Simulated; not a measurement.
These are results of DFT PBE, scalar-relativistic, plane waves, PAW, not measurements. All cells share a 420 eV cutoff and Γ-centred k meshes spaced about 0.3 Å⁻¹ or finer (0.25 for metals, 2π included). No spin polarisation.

All energies are static (0 K, no zero-point motion).

Compare these two cells of Bi2Se3, each relaxed at this level.

A.

```cif
data_structure
_symmetry_space_group_name_H-M 'P3m1'
_symmetry_Int_Tables_number 156
_cell_length_a 4.1335
_cell_length_b 4.1335
_cell_length_c 10.8066
_cell_angle_alpha 90.000
_cell_angle_beta 90.000
_cell_angle_gamma 120.000
_cell_volume 159.90
loop_
_atom_site_label
_atom_site_type_symbol
_atom_site_symmetry_multiplicity
_atom_site_Wyckoff_symbol
_atom_site_fract_x
_atom_site_fract_y
_atom_site_fract_z
_atom_site_occupancy
Bi1 Bi 1 a 0.00000 0.00000 0.66508 1
Bi2 Bi 1 a 0.00000 0.00000 0.28553 1
Se1 Se 1 c 0.66667 0.33333 0.13809 1
Se2 Se 1 b 0.33333 0.66667 0.81591 1
Se3 Se 1 b 0.33333 0.66667 0.47038 1
```

B.

```cif
data_structure
_symmetry_space_group_name_H-M 'R-3c:H'
_symmetry_Int_Tables_number 167
_cell_length_a 7.5147
_cell_length_b 7.5147
_cell_length_c 19.7999
_cell_angle_alpha 90.000
_cell_angle_beta 90.000
_cell_angle_gamma 120.000
_cell_volume 968.31
loop_
_atom_site_label
_atom_site_type_symbol
_atom_site_symmetry_multiplicity
_atom_site_Wyckoff_symbol
_atom_site_fract_x
_atom_site_fract_y
_atom_site_fract_z
_atom_site_occupancy
Bi1 Bi 12 c 0.00000 0.00000 0.34772 1
Se1 Se 18 e 0.70581 0.70581 0.25000 1
```

Problem. Which would you expect to be lower, and how large is the difference?

Solution. B is lower, by 10 meV/atom. A has space group P3m1 (No. 156), 32.0 Å³/atom and a gap of 0.79 eV on its mesh; B has the corundum type, space group R-3c (No. 167), 32.3 Å³/atom and a gap of 0.84 eV. Counting Se atoms around Bi (those within 1.25 times the shortest such distance or 1.15 times the sum of covalent radii; a plus sign parts nearer from farther groups; a slash parts the counts of unlike sites), A has Bi 3+3/6 and B has Bi 6. In A, around Bi on its first site lie 3 Se at 2.89 Å and 3 Se at 3.18 Å; Bi on its second site has 3 Se at 2.87 Å and 3 Se at 3.11 Å; around Se on its first site lie 3 Bi at 2.87 Å; 2 more sites not described. In B, Bi has 6 Se at 2.94–2.99 Å; Se is surrounded by 4 Bi at 2.94–2.99 Å. Both come from trial cells of a structure search. A cell as deposited in COD, relaxed alike to tetradymite type, R-3m, lies 60 meV/atom below the lower of the two.

Weakly bound directions are ill-defined at this level, which has no dispersion term (P3m1), and this can change margins and order among such cells. These runs have no spin–orbit coupling, which can matter for Bi. Kohn–Sham gaps at this level usually fall short of measured ones. The missing spin–orbit coupling can work the other way here. With atoms moved at random, A came back. B had no clear such test and can be a saddle point.

Time and hardware: 3 of the runs behind this (PBE cell relaxation; inputs of 5 to 10 atoms) needed 60 s to 7.5 min of wall time each, on one thread of Arm Neoverse V1. Launch command: `dft run input.yaml --threads 1 --pin off --max-ram 2560MiB --backend cpu --events-out ev --progress --plain --runs-dir out`. The hosts were shared, and the program was a development build.
